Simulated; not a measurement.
**ZnPt: course of a relaxation**

Level of theory: DFT PBE, scalar-relativistic, plane waves, PAW. Run with 420 eV cutoff, 14×14×12 k-mesh, Gaussian smearing of 0.10 eV, no spin polarisation.

What was changed in CdPt: Cd → Zn on all its sites, cell and atoms relaxed.

Spin–orbit coupling is left out, which can shift energies with elements as heavy as these.

Command:

```bash
dft run input.yaml --threads 1 --pin off --max-ram 1331MiB --backend cpu --events-out ev --progress --plain --runs-dir out
```

Input:

```yaml
crystal:
  lattice:
    - [2.839255056, 0.0, 0.0]
    - [0.0, 2.839255056, 0.0]
    - [0.0, 0.0, 3.6799820009]
  atoms:
    - { symbol: Zn, position: [0.0, 0.0, 0.0] }
    - { symbol: Pt, position: [0.5, 0.5, 0.5] }
basis:
  ecutwfc: 420
kpoints:
  mp_grid: { grid: [14, 14, 12] }
hamiltonian:
  xc: pbe
scf:
  occupations: { method: gaussian, width: 0.1 }
output:
  forces: true
  stress: true
  eigenvalues: true
relax:
  adjacent_minimum: "off"
  f_tol: 0.01
  max_steps: 60
  cell: { stress_tol: 0.1 }
```

F is the free energy. Steps run on the plane waves of an earlier cell, but the last one, and at times one on the way, on a freshly chosen basis, so a repeated geometry can differ a little in energy.

Steps:

```
step F − F(1) (eV) largest force component (eV/Å) V (Å³/atom) P (GPa)
   1         0.0000                           0.000       14.833    -2.27
   2        -0.0157                           0.000       14.538     0.83
   3        -0.0173                           0.000       14.652    -0.75
   4        -0.0180                           0.000       14.593     0.00
   5        -0.0177                           0.000       14.593     0.01
```

Relaxed structure:

```yaml
crystal:
  lattice:
    - [2.87751, 0.00000, 0.00000]
    - [0.00000, 2.87751, 0.00000]
    - [0.00000, 0.00000, 3.52481]
  atoms:
    - { symbol: Zn, position: [0.00000, 0.00000, 0.00000] }
    - { symbol: Pt, position: [0.50000, 0.50000, 0.50000] }
```

Symmetry: P4/mmm, No. 123, tetragonal system. Conventional cell: a = 2.878 Å, b = 2.878 Å, c = 3.525 Å, α = 90.00°, β = 90.00°, γ = 90.00°. Zn (site symmetry 4/mmm) is surrounded by 8 Pt at 2.69 Å and 4 Zn at 2.88 Å. Pt (site symmetry 4/mmm) is surrounded by 8 Zn at 2.69 Å and 4 Pt at 2.88 Å.

The run converged. The run took about 40 core-seconds.